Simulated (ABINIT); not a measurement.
Wanted: the native input for an ABINIT 10.8.3 (patched build) run.

| Quantity | Value |
| --- | --- |
| Task | single point |
| Functional | PBEsol |
| Potentials or basis | JTH PAW PBE v2.0 |
| Cutoff | 653 eV |
| k mesh | 10 × 10 × 6 |
| Occupations | fermi-dirac, width 0.05 eV |
| Spin | no spin polarisation |
| Fine-grid cutoff | 1251.72 eV |

Crystal: TiAu.

```
Au Ti
1.0
     2.98648    0.00000    0.00000
    -1.49324    2.58636    0.00000
     0.00000    0.00000    4.55402
Au Ti
1 1
Cartesian
  0.0000 1.7242 2.2770
  0.0000 0.0000 0.0000
```

Measurements of this composition are mostly on another form, of space group No. 51.

These files were run (other wordings do the same):

run.abi

```
# Pseudopotentials
pp_dirpath "./"
pseudos "Au.GGA_PBE-JTH.xml, Ti.GGA_PBE-JTH.xml"

# Structure
acell 3*1.0
rprim
     5.6436215806     0.0000000000     0.0000000000
    -2.8218107903     4.8875196581     0.0000000000
     0.0000000000     0.0000000000     8.6058467866
ntypat 2
znucl 79 22
natom 2
typat 1 2
xcart
    -0.0000000001     1.7242426807     2.2770090000
     0.0000000000     0.0000000000     0.0000000000 Angstrom

# Plane-wave basis
ecut 24.0
pawecutdg 46.0
pawxcdev 0

# k points
kptopt 1
ngkpt 10 10 6
nshiftk 1
shiftk 0.0 0.0 0.0

# Exchange and correlation
ixc -116133

# Bands and occupations
nband 16
occopt 3
tsmear 0.00183747

# SCF cycle
nstep 100
tolvrs 1.0e-9

# Output
iomode 3
prtwf 0
prteig 0
prtebands 0
enunit 1
prtden 1
prtvha 1
prtvclmb 1
prtpot 1
```

Potentials or basis: JTH PAW PBE v2.0.

The run is started by

```console
$ abinit run.abi > log 2>&1
```

It gave:

The pressure is -7.0 GPa and the band gap on the k mesh is none (metal or under the smearing width). The valence electrons inside the program's atomic spheres are Au 9.53; Ti 10.09.

Caveat: the PAW data sets were made with another functional, which shifts forces and pressure a little.

Wall time 88 s on 1 thread of Arm Neoverse V1, with other jobs on the host, peak memory 0.15 GiB.
